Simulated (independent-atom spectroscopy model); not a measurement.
## KYb₂F₇: ion backscattering

Material: KYb₂F₇, density 5.402 g/cm³ (from a cell in the Crystallography Open Database). Calculated for a thin film: kinematic factor at the mean atomic weight, Rutherford cross section in the laboratory frame with L'Ecuyer screening, area = atoms × cross section. Energy loss, isotope splitting and nuclear resonances are left out, resolution is ideal, and atoms about as light as the ion give no peak.

Conditions: 2 MeV ⁴He ions, scattering angle 165°.

| energy (keV) | assignment | relative intensity | kinematic factor | cross section (b/sr) |
| --- | --- | --- | --- | --- |
| 862 | F | 5.4 | 0.4312 | 0.0994 |
| 1335 | K | 3.7 | 0.6677 | 0.473 |
| 1826 | Yb | 100.0 | 0.9131 | 6.47 |
